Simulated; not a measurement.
CdTe: strain energy, fitted

CdTe, P6_3mc, a = 4.677 Å, c = 7.665 Å. This isn't the usual stable structure of the compound. The program: PBE, PAW, 420 eV, Γ-centred 6×6×4 mesh on 4 atoms, Gaussian smearing 0.02 eV; no spin polarisation. Series: biaxial strain in the a-b plane, c and atoms relaxed; x is the strain in per cent. y is the free energy over the unstrained cell, V0 = 36.299 Å³/atom.

```
x (%) y (meV/atom)
 -6.0             ?
 -4.0         24.79
 -2.0          5.98
  0.0          0.00
  2.0          5.85
  4.0         22.28
  6.0         47.86
```

Problem. Fit y = c2 x² + c3 x³ to the other rows, turn c2 into a modulus, and predict the missing energy.

Solution. Least squares on the rows shown. y = 1.4647 x² − 0.022069 x³. In eV per unit strain² c2 is 14.65; M is the biaxial modulus (E = M V0 ε²): 14.65 × 160.2 / (36.299) = 65 GPa. The unstrained cell keeps some stress along the strain, worth a slope of 0.10 meV/atom per %, which the form leaves out. At x = -6.0 the fit asked for gives 57.50 meV/atom. The run gave 57.13 meV/atom, so the fit is 0.37 meV/atom too high, 0.65 % of the span of the series, against an rms of 0.15 meV/atom on the fitted rows. The row lies outside the fitted range. With a term in x⁴ added, a fit to the same known rows predicts 56.29 meV/atom, which misses by about as much or more on the other side: the known rows don't fix the higher terms.

Cost: 7 runs of about 5.8 core-minutes in all, on Arm Neoverse V1 (shared hosts).